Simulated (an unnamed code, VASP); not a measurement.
One calculation of CdH, two programs

```
CELL_PARAMETERS angstrom
0.00000 2.24995 2.24995
2.24995 0.00000 2.24995
2.24995 2.24995 0.00000
ATOMIC_POSITIONS crystal
Cd 0.00000 0.00000 0.00000
H 0.50000 0.50000 0.50000
```

Alike in both runs: task relaxation of cell and atoms; functional PBE; k mesh 8 × 8 × 8; occupations gaussian, width 0.1 eV; no spin polarisation.

|  | VASP | unnamed code |
| --- | --- | --- |
| version | VASP 6.6.1 | unnamed code |
| potentials or method | VASP PAW PBE potentials, release 64 (Cd, H) | scalar-relativistic, plane waves, PAW |
| plane-wave cutoff (eV) | 600 | 420 |
| valence electrons in the cell | 13 | 21 |

VASP gave:

| Item | Value |
| --- | --- |
| gap on the k mesh at the Fermi level, each at its own relaxed structure (eV) | none |
| relaxed volume (Å³/atom) | 14.24 |
| relaxed cell length with the largest relative difference (Å) | 3.428 |
| energy change over the relaxation (meV/atom) | -109 |

**Question.** Estimate the unnamed code's values.

**Answer.** gap on the k mesh at the Fermi level, each at its own relaxed structure (eV): none; relaxed volume (Å³/atom): 14.16; relaxed cell length with the largest relative difference (Å): 3.422; energy change over the relaxation (meV/atom): -105.

A gap of «none» marks a metal or a gap that the smearing closes. The two sets of potentials don't hold the same shells in valence.

Caveats: the volume moved by over 15 % (VASP).

Run times:

- unnamed code: 2 s of wall time on 2 threads of an Arm Neoverse V2, started by `dft run input.yaml --threads 2 --pin off --max-ram 5120MiB --backend cpu --events-out ev --progress --plain --runs-dir out`.

Each run was timed once on a host shared with other jobs, which can slow it. The unnamed code's time covers its whole relaxation, of 5 steps. The unnamed code was a development build. These times show the scale of the cost.
